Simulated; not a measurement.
Runs of the program on BiTeBr. The structure is trigonal, space group P3m1 (No. 156). Conventional cell: a = 4.310 Å, b = 4.310 Å, c = 6.808 Å, α = 90.00°, β = 90.00°, γ = 120.00°. Around Bi (site symmetry 3m) lie 3 Te at 3.03 Å and 3 Br at 3.11 Å. Te (site symmetry 3m) has 3 Bi at 3.03 Å as nearest neighbours. Around Br (site symmetry 3m) lie 3 Bi at 3.11 Å. The cell is a database's computed one.

| potentials or basis | cutoff (eV) | basis error allowed | gap on the mesh (eV) | pressure (GPa) | largest force (eV/Å) |
| --- | --- | --- | --- | --- | --- |
| all-electron LAPW, scalar-relativistic | 194 | 0.002 eV/atom | 1.22 | -1.1 | 0.11 |
| all-electron LAPW, non-relativistic | 193 | 0.002 eV/atom | 0.75 | 0.9 | 0.39 |
| all-electron PAW datasets made for the crystal | 240 | - | 1.22 | -1.1 | 0.11 |
| all-electron LAPW, inner shells corrected to Dirac's equation | 194 | 0.002 eV/atom | 1.22 | (a) | 0.11 |

Alike in all rows: task band structure; level PBEsol; no spin polarisation; cell as given; k mesh 7 × 7 × 4; smearing fermi-dirac 0.05 eV.

Q: Estimate the missing entries.

A: (a) -1.0.

Caveats: spin-orbit coupling is left out, which as a rule narrows the gap of such compounds by several tenths of an eV; this functional lacks dispersion, which binds the layers, so the pressure and a relaxed spacing across them are unreliable; relativity is left out, which matters for the heavier elements (some runs).

A k mesh can miss the band edges, and the runs leave out spin-orbit coupling on Bi, Br, Te.

The runs don't all hold the same shells in valence.

Time and hardware: 4 timed runs behind this (PBEsol band structure; inputs of 3 atoms) needed 29 to 43 s of wall time each, on 2 threads of Arm Neoverse V1. Launch command: `dft run input.yaml --threads 2 --pin off --max-ram 8192MiB --backend cpu --events-out ev --progress --plain --runs-dir out`. The hosts were shared with other jobs. The program was a development build.
